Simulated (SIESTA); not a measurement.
## FeO2 under changes of volume

One of the cells (12.461 Å³/atom); the others are scaled copies at fixed shape and fractional positions:

```
CELL_PARAMETERS angstrom
1.48581 0.85784 4.88811
-1.48581 0.85784 4.88811
0.00000 -1.71567 4.88811
ATOMIC_POSITIONS crystal
Fe 0.50000 0.50000 0.50000
O 0.23208 0.23208 0.23208
O 0.76792 0.76792 0.76792
```

The cell comes from a database or a generator and needn't be the stable form of this composition.

| Item | Value |
| --- | --- |
| Program | SIESTA 5.4.2 |
| Functional | PBE |
| Potentials or basis | PseudoDojo 0.4 standard (PBE files) |
| Basis | DZP (energy shift 0.003 Ry; two zetas on semicore shells) |
| Grid cutoff | 800 Ry |
| Energy shift | 0.003 Ry |
| k mesh | 10 × 10 × 10 |
| Occupations | fermi-dirac, width 0.05 eV |
| Spin | collinear spin, ferromagnetic start |
| Starting moments | [3.0, 0.0, 0.0] μB |

| volume (Å³/atom) | energy over the lowest point (meV/atom) | pressure (GPa) | largest force (eV/Å) |
| --- | --- | --- | --- |
| 11.952 | 0.00 | -10.4 | 0.390 |
| 12.206 | 18.77 | -13.1 | 0.620 |
| 12.461 | 41.63 | -15.5 | 0.833 |
| 12.969 | 97.37 | -19.3 | 1.183 |
| 13.224 | ? | ? | ? |

Q: What does the run at 13.224 Å³/atom give?

A: Energy over the lowest point 129.30 meV/atom; pressure -20.7 GPa; largest force 1.321 eV/Å.

Worked out: A Birch-Murnaghan fit of order 2 (a polynomial in V^(-2/3)) to the other rows has no minimum within the range. It gives 129.77 meV/atom at 13.224 Å³/atom, against the run's 129.30, and -dE/dV = -21.2 GPa, against -20.7.

Energies are extrapolated to zero smearing.

Caveats: short orbitals over semicore shells can move pressures by several GPa; the basis of atomic orbitals isn't converged, which shifts pressures, moduli and gaps; a cell with one magnetic atom can't hold antiferromagnetic order, which such compounds often take; forces of over 1 eV/Å show positions far from the minimum, so gaps and moduli don't describe the material at rest (some runs).

Timing: 5 timed runs behind this (PBE single point; inputs of 3 atoms) took 4.6 to 5.9 min of wall time each (median 5.3 min), on one thread of Arm Neoverse V2. Launch command of the longest: `siesta < FeO2.fdf > FeO2.out 2>&1`. The hosts were shared with other jobs.
